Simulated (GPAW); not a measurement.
Crystal: ZrC.

```
CELL_PARAMETERS angstrom
3.39148 0.00000 0.00000
-1.69574 2.93710 0.00000
0.00000 0.00000 5.29005
ATOMIC_POSITIONS crystal
Zr 0.66667 0.33333 0.75000
Zr 0.33333 0.66667 0.25000
C 0.00000 0.00000 0.50000
C 0.00000 0.00000 0.00000
```

The cell comes from a database or a generator and needn't be the stable form of this composition.

| Quantity | Value |
| --- | --- |
| Program | GPAW 26.7.0 |
| Task | relaxation of cell and atoms |
| Functional | PBEsol |
| Dispersion | D3 |
| Potentials or basis | PAW data sets generated in the run's folder for this functional |
| Cutoff | 800 eV |
| Basis | pw |
| k mesh | 6 × 6 × 4 |
| Occupations | fermi-dirac, width 0.05 eV |
| Spin | no spin polarisation |

At the start: pressure -12.0 GPa; volume 13.17 Å³/atom.

Q: Where does the relaxation end?

A: Over 7 steps the energy falls by 27.6 meV/atom and the volume is 12.47 Å³/atom (-5.3 %); space group P6_3/mmc (No. 194, to 0.05 Å).

The path:
| step | energy change (eV) | largest force (eV/Å) | pressure (GPa) | volume (Å³) |
| --- | --- | --- | --- | --- |
| 1 | 0.0000 | 0.0000 | -11.97 | 52.69 |
| 2 | -0.0376 | 0.0000 | -9.90 | 52.14 |
| 3 | -0.1088 | 0.0000 | 0.74 | 49.71 |
| 4 | -0.1094 | 0.0000 | 0.04 | 49.86 |
| 5 | -0.1096 | 0.0000 | -0.05 | 49.87 |
| 6 | -0.1104 | 0.0000 | -0.31 | 49.93 |
| 7 | -0.1105 | 0.0000 | -0.15 | 49.90 |

Final structure:
```cif
data_structure
_symmetry_space_group_name_H-M 'P 1'
_symmetry_Int_Tables_number 1
_cell_length_a 3.3184
_cell_length_b 3.3184
_cell_length_c 5.2325
_cell_angle_alpha 90.000
_cell_angle_beta 90.000
_cell_angle_gamma 120.000
_cell_volume 49.90
loop_
_atom_site_label
_atom_site_type_symbol
_atom_site_fract_x
_atom_site_fract_y
_atom_site_fract_z
_atom_site_occupancy
Zr1 Zr 0.66667 0.33333 0.75000 1
Zr2 Zr 0.33333 0.66667 0.25000 1
C1 C 0.00000 0.00000 0.50000 1
C2 C 0.00000 0.00000 0.00000 1
```

Caveat: the real-space grid changes only in steps as the cell moves; pairwise dispersion overbinds metals, which lowers pressure and volume.

Time and hardware: the PBEsol+D3 cell relaxation behind this (4 atoms in its input) took 2 min of wall time on one thread of Intel Xeon 6975P-C (Granite Rapids). The host was shared with other jobs.
